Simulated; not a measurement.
**TaS2: response to strain**

Aim: deform TaS2 (equal xx and yy strain of -3 %) and compute stress, forces and field gradients with LAPW, PAW and all-electron datasets made for the crystal.

Computed with an electronic-structure code (DFT PBEsol, scalar-relativistic, unless a step's input says otherwise).

## (1) The system as given

Symmetry: P6_3/mmc, No. 194, hexagonal system. The conventional cell has a = 3.314 Å, b = 3.314 Å, c = 12.097 Å, α = 90.00°, β = 90.00°, γ = 120.00°. Ta (site symmetry -6m2) has 6 S at 2.47 Å as nearest neighbours. Around S (site symmetry 3m) lie 3 Ta at 2.47 Å.

Coordinates:

```cif
data_structure
_symmetry_space_group_name_H-M 'P6_3/mmc'
_symmetry_Int_Tables_number 194
_cell_length_a 3.3140
_cell_length_b 3.3140
_cell_length_c 12.0970
_cell_angle_alpha 90.000
_cell_angle_beta 90.000
_cell_angle_gamma 120.000
_cell_volume 115.06
loop_
_atom_site_label
_atom_site_type_symbol
_atom_site_symmetry_multiplicity
_atom_site_Wyckoff_symbol
_atom_site_fract_x
_atom_site_fract_y
_atom_site_fract_z
_atom_site_occupancy
Ta1 Ta 2 b 0.00000 0.00000 0.25000 1
S1 S 4 f 0.33333 0.66667 0.12120 1
```

The file gives the conventional cell by its symmetry; the runs use the cell typed in the input.

Atoms are numbered in the order of the input: Ta1, Ta2, S3, S4, S5, S6.

## (2) The deformed structure

Space group P6_3/mmc before, P6_3/mmc after.

## (3) All-electron LAPW

Input file input.yaml:

```yaml
crystal:
  lattice:
    - [3.2145807611, 0.0, 0.0]
    - [-1.6072903805, 2.7839086016, 0.0]
    - [0.0, 0.0, 12.097]
  atoms:
    - { symbol: Ta, position: [0.0, 0.0, 0.25] }
    - { symbol: Ta, position: [0.0, 0.0, 0.75] }
    - { symbol: S, position: [0.3333333333, 0.6666666667, 0.1212] }
    - { symbol: S, position: [0.6666666667, 0.3333333333, 0.6212] }
    - { symbol: S, position: [0.3333333333, 0.6666666667, 0.3788] }
    - { symbol: S, position: [0.6666666667, 0.3333333333, 0.8788] }
kpoints:
  mp_grid: { grid: [7, 7, 2] }
  band_path:
    path:
      - [0.0, 0.0, 0.0]
      - [0.5, 0.0, 0.0]
      - [0.3333333333, 0.3333333333, 0.0]
      - [0.0, 0.0, 0.0]
      - [0.0, 0.0, 0.5]
      - [0.5, 0.0, 0.5]
      - [0.3333333333, 0.3333333333, 0.5]
      - [0.0, 0.0, 0.5]
      - [0.5, 0.0, 0.5]
    npoints: 5
scf:
  occupations: { method: fermi_dirac, width: 0.01 }
hamiltonian:
  xc: pbesol
  pseudopotentials: { kind: all_electron, lapw: { basis_error: 0.0005 } }
output:
  forces: true
  stress: true
  eigenvalues: true
```

Launch:

```sh
$ dft run input.yaml --threads 2 --pin off --max-ram 8192MiB --backend cpu --events-out ev --progress --plain --runs-dir out
```

Log, cut to the lines that bear on the results:

```text
LAPW: plane waves up to 8.994 Å⁻¹, error target 5.0e-4 eV per atom; small_component_spin mean_spin; S in spheres of 1.039 Å, 14 of its electrons in bands, Dirac shells []; Ta in spheres of 1.384 Å, 43 of its electrons in bands, Dirac shells []
[...]
Pseudopotentials: kind: all_electron
Pseudopotential: Ta, LAPW, valence charge 43, Koelling and Harmon's equation, gaussian nucleus
Pseudopotential: S, LAPW, valence charge 14, Koelling and Harmon's equation, gaussian nucleus
Functional definition: PBEsol
[...]
Crystal: 6 atoms, lattice volume = 108.257 Å³
Basis set: ecut = 308.1842405120719 eV, 1313 PW (Γ), exchange–correlation at level 2
Bands: 86, of which v1, the nominal top of the filled ones, is band 71 counted from 1 (70 counted from 0)
Symmetry: 24 space group operations
Space group: P63/mmc (ITA 194), of the structure as read, at distance tolerance 4.8e-5 Å
k-points: 16 of 98
[...]
SCF iter   1: F=—  HF=-892276.436723 eV  |F-HF|=—  |Δ(HF+E_count)|=         —  Δρ=4.16e-2  dr2=2.42e0  ethr=1.70e-3  ⟨swp⟩=2.0  Hψ=8882  notcnv=0
[...]
the basis was enlarged: its passes take 1.4 MiB over the memory plan, 2 of 2 planned eigensolver slots
[...]
SCF iter  10: F=-892275.382143 eV  HF=-892275.382143 eV  |F-HF|=2.36e-8  |Δ(HF+E_count)|=   4.42e-7  Δρ=9.58e-6  dr2=3.25e-8  ethr=5.41e-10  ⟨swp⟩=2.0  Hψ=3889  notcnv=0
[...]
NSCF: frozen V_eff on 41 k-points
SCF converged after 10 iterations
Free energy (F): -892275.382143 eV
[...]
E sigma→0 (E₀):  -892275.380522 eV
Entropy (-TS):   -0.003242 eV (-0.540 meV/atom)
Fermi energy:    13.165491 eV
[...]
--- Forces (eV/Å), atoms counted from 1 ---
  atom   1  Ta     0.00000000     0.00000000     0.00000000
  atom   2  Ta    -0.00000000    -0.00000000     0.00000000
  atom   3  S     -0.00000000    -0.00000000    -0.49732585
  atom   4  S      0.00000000     0.00000000    -0.49732585
  atom   5  S     -0.00000000    -0.00000000     0.49732585
  atom   6  S      0.00000000    -0.00000000     0.49732585
[...]
--- Stress (GPa, compression-positive) ---
        8.888996       0.000000       0.000000
        0.000000       8.888996       0.000000
        0.000000       0.000000       4.861417
  P = ⅓ Tr σ = 7.5465 GPa (75.465 kbar)
--- Band table (eV; the first three rows and the last of 16) ---
[...]
```

It took 65 s on 2 threads of Arm Neoverse V1, shared host; peak memory 0.66 GiB.

Read from it: pressure 7.55 GPa; no gap; largest force 0.497 eV/Å.

## (4) Frozen-core PAW

Edit input.yaml of step 3 so:

```diff
@@ -14,14 +14,2 @@
   mp_grid: { grid: [7, 7, 2] }
-  band_path:
-    path:
-      - [0.0, 0.0, 0.0]
-      - [0.5, 0.0, 0.0]
-      - [0.3333333333, 0.3333333333, 0.0]
-      - [0.0, 0.0, 0.0]
-      - [0.0, 0.0, 0.5]
-      - [0.5, 0.0, 0.5]
-      - [0.3333333333, 0.3333333333, 0.5]
-      - [0.0, 0.0, 0.5]
-      - [0.5, 0.0, 0.5]
-    npoints: 5
 scf:
@@ -30,3 +18,3 @@
   xc: pbesol
-  pseudopotentials: { kind: all_electron, lapw: { basis_error: 0.0005 } }
+  pseudopotentials: { kind: paw }
 output:
@@ -35 +23,2 @@
   eigenvalues: true
+  efg: { contact_densities: true }
```

Launch:

```sh
$ dft run input.yaml --threads 2 --pin off --max-ram 8192MiB --backend cpu --events-out ev --progress --plain --runs-dir out
```

Log:

```text
Ta: output.efg is read without spin–orbit coupling, which moves field gradients at and beside such atoms by some per cent and up to a factor of two; PAW files take it under magnetization.noncollinear and magnetization.spin_orbit
Engine: dft
Pseudopotentials: kind: paw
Pseudopotential: Ta, paw, valence charge 13, recommended cutoff 420 eV (normal)
Pseudopotential: S, paw, valence charge 6, recommended cutoff 420 eV (normal)
[... 1 set-up line as earlier in the session ...]
  exchange = pbesol_x
  correlation = pbesol_c
Crystal: 6 atoms, lattice volume = 108.257 Å³
Basis set: ecut = 420 eV, 2153 PW (Γ), exchange–correlation on 48×48×162 points (8 copies of the dense FFT grid, shifted against one another)
Bands: 31, of which v1, the nominal top of the filled ones, is band 25 counted from 1 (24 counted from 0)
[... 2 set-up lines as earlier in the session ...]
k-points: 16 of 98
Non-local potential: Ta, projectors of the file, l = 0: 3, l = 1: 2, l = 2: 2, l = 3: 1
Non-local potential: S, projectors of the file, l = 0: 2, l = 1: 2, l = 2: 2
PAW form: soft (Blöchl's): semilocal exchange-correlation on the pseudo side does not see the compensation charge
PAW frozen core: Ta, regenerated for the run's functional, and the local potential with it (the file was generated under x = pbe(κ = 0.804, μ = 0.2195149727645171), c = pbe(β = 0.06672455060314922))
PAW frozen core: S, regenerated for the run's functional, and the local potential with it (the file was generated under x = pbe(κ = 0.804, μ = 0.2195149727645171), c = pbe(β = 0.06672455060314922))
PAW one-centre angular grid: Ta, 590 points (default); XC on 64 Gauss nodes
PAW one-centre angular grid: S, 110 points (default); XC on 64 Gauss nodes
Initial density: superposition of atomic densities (neutral atoms: chi_scale 0, normalization atom), corrected by the library's trained network
Initial wavefunctions: pseudopotential atomic-orbital guess
Functional: x = pbesol(κ = 0.804, μ = 0.12345679012345678), c = pbesol(β = 0.046)
SCF iter   1: F=—  HF=-23159.143446 eV  |F-HF|=—  |Δ(HF+E_count)|=         —  Δρ=6.06e-3  dr2=5.43e-2  ethr=1.77e-3  ⟨swp⟩=6.1  Hψ=2339  notcnv=0
preconditioner: auto → Kerker (q_TF=auto, 2.399 Å⁻¹)  [metal: Δε(μ)=0.002 eV  Ē_g=8.510 eV  σ=0.010 eV  W_gap=0.04  n_scr=26 (ndim 8)  ℏωp=20.8 eV  f_vac=0.008  D(μ)=11.21/eV (n_scr^D=148)]
SCF iter   2: F=—  HF=-23159.140121 eV  |F-HF|=—  |Δ(HF+E_count)|=   3.32e-3  Δρ=3.39e-3  dr2=1.60e-2  ethr=1.09e-4  ⟨swp⟩=1.9  Hψ=660  notcnv=0  defer=15
SCF iter   3: F=—  HF=-23159.139695 eV  |F-HF|=—  |Δ(HF+E_count)|=   4.26e-4  Δρ=3.98e-4  dr2=3.43e-4  ethr=3.21e-5  ⟨swp⟩=2.4  Hψ=753  notcnv=0  defer=22
SCF iter   4: F=—  HF=-23159.139730 eV  |F-HF|=—  |Δ(HF+E_count)|=   3.49e-5  Δρ=1.85e-4  dr2=9.65e-5  ethr=6.85e-7  ⟨swp⟩=2.3  Hψ=634  notcnv=0  defer=22
SCF iter   5: F=—  HF=-23159.139723 eV  |F-HF|=—  |Δ(HF+E_count)|=   7.10e-6  Δρ=4.62e-5  dr2=9.32e-6  ethr=1.93e-7  ⟨swp⟩=2.0  Hψ=646  notcnv=0  defer=22
SCF iter   6: F=—  HF=-23159.139725 eV  |F-HF|=—  |Δ(HF+E_count)|=   2.10e-6  Δρ=1.32e-5  dr2=4.44e-7  ethr=1.86e-8  ⟨swp⟩=2.0  Hψ=675  notcnv=0  defer=22
SCF iter   7: F=-23159.139725 eV  HF=-23159.139725 eV  |F-HF|=2.07e-9  |Δ(HF+E_count)|=   8.26e-8  Δρ=2.87e-6  dr2=9.09e-9  ethr=2.00e-10  ⟨swp⟩=10.0  Hψ=2300  notcnv=0
SCF 1 converged in 7 iterations: F = -23159.139725 eV  dr2 = 9.09e-9
SCF converged after 7 iterations
Free energy (F): -23159.139725 eV
Harris-Foulkes:  -23159.139725 eV  (|F-HF|=2.07e-9)
Internal energy: -23159.136518 eV  (E = F + TS)
E sigma→0 (E₀):  -23159.138121 eV
Entropy (-TS):   -0.003207 eV (-0.535 meV/atom)
Fermi energy:    10.482051 eV
--- Per-component energies (eV) ---
  E_band       = -334.872141
  E_kinetic    = 1170.410509
  E_local      = -2823.130605  (includes V_loc(G=0)·N_el)
  E_nonlocal   = 150.199042
  E_hartree    = 1091.594768
  E_xc         = -823.293790
  E_vxc        = -763.366366  (∫ρ·V_xc dr)
  E_paw        = -18883.063146  (= ΣΔE_a)
  E_vpaw       = -252.173938  (= ΣTr[D̂ρ^β])
  E_aug_tail   = 0.000255  (compensation charges beyond the density's cutoff)
  E_ewald      = -3042.528641
  E_core_change = 0.675090  (= ΣΔE_core)
  E_smearing   = -0.003207  (= −TS)
  E_closure    = -0.000000  (closes the sum)
  Σ components = -23159.139725   (vs F -23159.139725, Δ=0.00e0)
--- Forces (eV/Å), atoms counted from 1 ---
  atom   1  Ta     0.00000000     0.00000000     0.00000000
  atom   2  Ta    -0.00000000     0.00000000     0.00000000
  atom   3  S      0.00000000    -0.00000000    -0.50458593
  atom   4  S     -0.00000000     0.00000000    -0.50458593
  atom   5  S      0.00000000    -0.00000000     0.50458593
  atom   6  S     -0.00000000     0.00000000     0.50458593
  max |Σ_I F_I| component: 1.11e-16 eV/Å
--- Stress (GPa, compression-positive) ---
        8.935566      -0.000000       0.000000
       -0.000000       8.935566       0.000000
        0.000000       0.000000       4.919716
  P = ⅓ Tr σ = 7.5969 GPa (75.969 kbar)
--- PAW observables at the nuclei: V_zz in 10²¹ V/m², potentials from the cell's mean, atoms counted from 1 ---
  atom   1  Ta V_zz =   -17.809505   η = 0.0000   by run symmetry: allowed
            electrostatic potential = -14489.721131 V   contact ρ = 8144156.778765 e/Å³
  atom   2  Ta V_zz =   -17.809505   η = 0.0000   by run symmetry: allowed
            electrostatic potential = -14489.721131 V   contact ρ = 8144156.778765 e/Å³
  atom   3  S  V_zz =    -2.977687   η = 0.0000   by run symmetry: allowed
            electrostatic potential = -1638.541546 V   contact ρ = 19702.245817 e/Å³
  atom   4  S  V_zz =    -2.977687   η = 0.0000   by run symmetry: allowed
            electrostatic potential = -1638.541546 V   contact ρ = 19702.245817 e/Å³
  atom   5  S  V_zz =    -2.977687   η = 0.0000   by run symmetry: allowed
            electrostatic potential = -1638.541546 V   contact ρ = 19702.245817 e/Å³
  atom   6  S  V_zz =    -2.977687   η = 0.0000   by run symmetry: allowed
            electrostatic potential = -1638.541546 V   contact ρ = 19702.245817 e/Å³
--- Band table (eV; the first three rows and the last of 16) ---
  k-point 0: bands = ["-57.0604", "-57.0604", "-23.6899", "-23.6897", "-23.4686", "-23.4686", "-23.4686", "-23.4686", "-4.0612", "-3.7762", "-2.4926", "-1.9533", "3.8883", "5.1395", "7.6375", "8.1262", "8.1262", "8.1613", "8.1613", "9.3706", "9.3706", "9.4024", "9.4024", "10.1805", "10.8570", "12.2232", "13.9735", "13.9735", "14.0955", "14.0955", "14.1899"]
  k-point 1: bands = ["-57.0604", "-57.0604", "-23.6898", "-23.6898", "-23.4685", "-23.4685", "-23.4685", "-23.4685", "-3.9376", "-3.9376", "-2.2100", "-2.2100", "4.4158", "4.4158", "8.1435", "8.1435", "8.1435", "8.1435", "8.7371", "8.7371", "9.3869", "9.3869", "9.3869", "9.3869", "11.8204", "11.8204", "14.0104", "14.0104", "14.0104", "14.0104", "14.2286"]
  k-point 2: bands = ["-57.0559", "-57.0559", "-23.6728", "-23.6727", "-23.5561", "-23.5561", "-23.4883", "-23.4883", "-3.7304", "-3.4472", "-2.3686", "-1.8767", "4.2767", "5.5149", "7.2257", "7.2543", "7.3294", "8.4046", "8.4306", "8.4642", "8.8607", "8.9479", "9.1434", "10.2298", "10.7833", "11.4696", "13.4387", "13.8493", "14.0081", "14.1047", "14.2574"]
  k-point 15: bands = ["-57.0346", "-57.0346", "-23.8346", "-23.8346", "-23.7079", "-23.7079", "-23.5904", "-23.5904", "-1.6409", "-1.6409", "-1.4856", "-1.4856", "5.2292", "5.2292", "5.2702", "5.2702", "6.6277", "6.6277", "7.0701", "7.0701", "7.5295", "7.5295", "8.7079", "8.7079", "11.0027", "11.0027", "13.6535", "13.6535", "14.6455", "14.6455", "15.6779"]
```

Run time: 3.2 s. Hardware: 2 threads of Arm Neoverse V1, shared host; peak memory 0.44 GiB.

This run gives: pressure 7.60 GPa; no gap; largest force 0.505 eV/Å; Vzz Ta1 -17.81 (η = 0.00), S3 -2.98 (η = 0.00) (10²¹ V/m²).

[end of part 1 of 2]
